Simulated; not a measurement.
Crystal: MnAu.

```
Au Mn
1.0
     3.18872    0.00000    0.00000
     0.00000    3.18872    0.00000
     0.00000    0.00000    3.30986
Au Mn
1 1
Direct
  0.00000 0.00000 0.00000
  0.50000 0.50000 0.50000
```

The cell comes from a database or a generator and needn't be the stable form of this composition.

| Quantity | Value |
| --- | --- |
| Program | unnamed code |
| Task | relaxation of cell and atoms |
| Functional | PBE0 |
| Potentials or basis | built-in PAW |
| Cutoff | 420 eV (not typed: the program's choice for these potentials) |
| k mesh | 4 × 4 × 4 |
| Occupations | fermi-dirac, width 0.05 eV |
| Spin | collinear spin, ferromagnetic start |
| Starting moments | [0.0, 4.0] μB |

At the start: volume 16.83 Å³/atom.

How do energy, volume and symmetry change on relaxing?

It ends after 5 steps and the volume is 17.01 Å³/atom (+1.1 %); space group Pm-3m (No. 221, to 0.05 Å); moment 4.53 μB per cell.

Step by step:
| step | energy change (eV) | largest force (eV/Å) | volume (Å³) |
| --- | --- | --- | --- |
| 1 | 0.0000 | 0.0000 | 33.65 |
| 2 | 0.0009 | 0.0000 | 34.41 |
| 3 | -0.0106 | 0.0000 | 34.06 |
| 4 | -0.0107 | 0.0000 | 34.02 |
| 5 | -0.0111 | 0.0000 | 34.02 |

Final structure:
```xyz
2
Lattice="3.2343 0.0000 0.0000 0.0000 3.2343 0.0000 0.0000 0.0000 3.2524" Properties=species:S:1:pos:R:3 pbc="T T T"
Au    0.0000    0.0000    0.0000
Mn    1.6171    1.6171    1.6262
```

Caveat: the k mesh is coarse (spacing up to 0.49 Å⁻¹), so the values aren't converged, least of all with exact exchange; the magnetic or orbital state may not be the lowest; the plane-wave basis is chosen anew once the cell has moved, so the energies of steps on either side of that aren't comparable; the PAW data sets come from PBE, with cores solved anew for the run's functional, which leaves a small shift of forces and pressure.

The PBE0 cell relaxation behind this (2 atoms in its input) took 59 s of wall time on one NVIDIA H100 GPU, with 2 threads of AMD EPYC 7R13 (Zen 3). The host was shared, so the time is rough. The program was a development build.
